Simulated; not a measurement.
Method: DFT PBE, scalar-relativistic, plane waves, PAW. All cells share a 420 eV cutoff and Γ-centred k meshes spaced at most about 0.3 Å⁻¹ (about 0.25 or finer for metals, 2π included). No spin polarisation.

All energies are static (0 K, no zero-point motion).

Two forms of NbW were relaxed alike.

A.

```
CELL_PARAMETERS angstrom
2.69844 0.00000 0.00000
0.00000 2.69844 0.00000
0.00000 0.00000 4.77645
ATOMIC_POSITIONS crystal
Nb 0.00000 0.00000 0.00000
W 0.50000 0.50000 0.50000
```

B.

```
CELL_PARAMETERS angstrom
1.61380 -2.28027 0.00000
1.61380 2.28027 0.00000
0.00000 0.00000 4.60118
ATOMIC_POSITIONS crystal
Nb 0.00000 0.00000 0.00000
W 0.50000 0.50000 0.50000
```

**Question.** Which form is favoured at zero pressure, and by what margin per atom?

**Answer.** B is lower, by 287 meV/atom. A has space group P4/mmm (No. 123), 17.4 Å³/atom and no gap on its mesh; B has Nb and W ordered on bcc sites, space group Cmmm (No. 65), 16.9 Å³/atom and no gap. Counting all near atoms (those within 1.25 times the shortest distance at each site; a plus sign parts nearer from farther groups), A has Nb 4+8, W 4+8 and B has Nb 8+6, W 8+6. In A, Nb is surrounded by 4 Nb at 2.70 Å and 8 W at 3.06 Å; around W lie 4 W at 2.70 Å and 8 Nb at 3.06 Å. In B, Nb has 4 Nb at 2.79 Å, 4 W at 2.81 Å, 2 Nb at 3.23 Å and 4 W at 3.24 Å; around W lie 4 W at 2.79 Å, 4 Nb at 2.81 Å, 2 W at 3.23 Å and 4 Nb at 3.24 Å. Origin: A, invented; B, reached from a Materials Project cell.

Spin–orbit coupling, which can matter for W, is left out. Cells relaxed within their symmetry can be saddle points.
